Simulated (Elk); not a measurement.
**Core levels of DyN**

```
Dy N
1.0
     0.00000    2.45250    2.45250
     2.45250    0.00000    2.45250
     2.45250    2.45250    0.00000
Dy N
1 1
Cartesian
  0.0000 0.0000 0.0000
  2.4525 2.4525 2.4525
```

Atom numbers follow the list: Dy1, N2.

The cell comes from COD entry 9008624, which wasn't checked; take it as a given geometry.

Semilocal functionals without a Hubbard term describe localised f shells poorly; where the shell is localised, the real material differs.

Runs of this kind can end on a higher state of the open shell or of the magnetic order, so this needn't be the ground state of the method.

The calculation used DFT, PBE, all-electron APW+lo, Dirac cores, scalar-relativistic bands (Elk 11.2.3 with local patches).

The runs use a Γ-centred 10×10×10 k mesh, Fermi–Dirac smearing of 0.0272 eV, R·Kmax = 8 on the mean sphere radius, lmax = 10, spin-polarised from start moments Dy1 up, ending with a cell moment of 5.02 μB; no run of a second program bears this one out, and levels, gaps and moments can depend on Elk's basis and start.

Levels are Kohn–Sham eigenvalues in eV below the Fermi level. Cores are solved by the Dirac equation on point nuclei, without Breit or QED terms; the bands are scalar-relativistic. These are initial-state values: measured binding energies are usually larger (except deep s levels of the heaviest atoms), while splittings and shifts carry over better.

Dy1 (sphere radius 2.59 bohr, 63.86 e inside): 1s 53602.2, 2s 8920.8, 2p1/2 8483.3, 2p3/2 7683.1, 3s 1985.95, 3p1/2 1795.29, 3p3/2 1629.11, 3d3/2 1301.76, 3d5/2 1265.49, 4s 392.53, 4p1/2 317.30, 4p3/2 280.04, 4d3/2 156.20, 4d5/2 149.43
N2 (sphere radius 1.67 bohr, 6.08 e inside): 1s 375.53

The Elk run behind this (2 atoms in its input) took 4.2 min of wall time on one thread (processor not recorded).
